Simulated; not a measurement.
Runs of the program on NiI2. The structure is trigonal, space group R-3m (No. 166). Conventional cell: a = 3.892 Å, b = 3.892 Å, c = 19.634 Å, α = 90.00°, β = 90.00°, γ = 120.00°. I (site symmetry 3m) is surrounded by 3 Ni at 2.78 Å. Ni (site symmetry -3m) is surrounded by 6 I at 2.78 Å.

| task | level | spin | U | cell | k mesh | smearing | hubbard projectors | double counting | gap on the mesh (eV) | pressure (GPa) | moment (μB) | largest force (eV/Å) |
| --- | --- | --- | --- | --- | --- | --- | --- | --- | --- | --- | --- | --- |
| single point | PBE | collinear, ferromagnetic start | - | as given | 8 × 8 × 8 | gaussian 0.1 eV | - | - | none | -0.2 | 1.97 | 0.80 |
| single point | PBE | collinear, ferromagnetic start | - | as given | 8 × 8 × 8 | fermi-dirac 0.05 eV | - | - | none | -0.2 | 1.96 | 0.80 |
| phonons | RPBE+U | collinear, random start | Ni d U = 0.0 eV | as given | 6 × 6 × 6 | gaussian 0.1 eV | ortho-atomic (the default) | fll (the default) | (a) | - | 1.99 | - |
| single point | PBE | collinear, ferromagnetic start | - | atoms moved at random, drawn with an rms of 0.05 Å | 8 × 8 × 8 | fermi-dirac 0.05 eV | - | - | none | 0.1 | 1.96 | 0.69 |

Alike in all rows: potentials or basis built-in PAW; cutoff (eV) 420.

Fill in the values left out.

(a) 0.16.

Caveats: semilocal functionals often make such compounds metallic where correlation or magnetic order opens a gap, which also shifts bond lengths (some runs); the magnetic or orbital state may not be the lowest (some runs); spin-orbit coupling is left out, which moves the levels of the heavy elements (some runs); the PAW data sets come from PBE, with cores solved anew for the run's functional, which leaves a small shift of forces and pressure (some runs).

A k mesh can miss the band edges, and the runs leave out spin-orbit coupling on I.

A gap of «none» marks a metal or a gap under the smearing width.

Wall time of the runs: PBE single point (3 runs, 3 atoms), 15 s to 3.1 min each on 1 to 2 threads; RPBE+U phonon run, 5.3 min on 2 threads. They ran on Arm Neoverse V2 or Intel Xeon at 2.3 GHz. Launch command of the longest: `dft run input.yaml --threads 2 --pin off --max-ram 5632MiB --backend cpu --events-out ev --progress --plain --runs-dir out`. The times give a sense of scale, and aren't a controlled comparison. The hosts were shared, so the times are rough. The program was a development build.
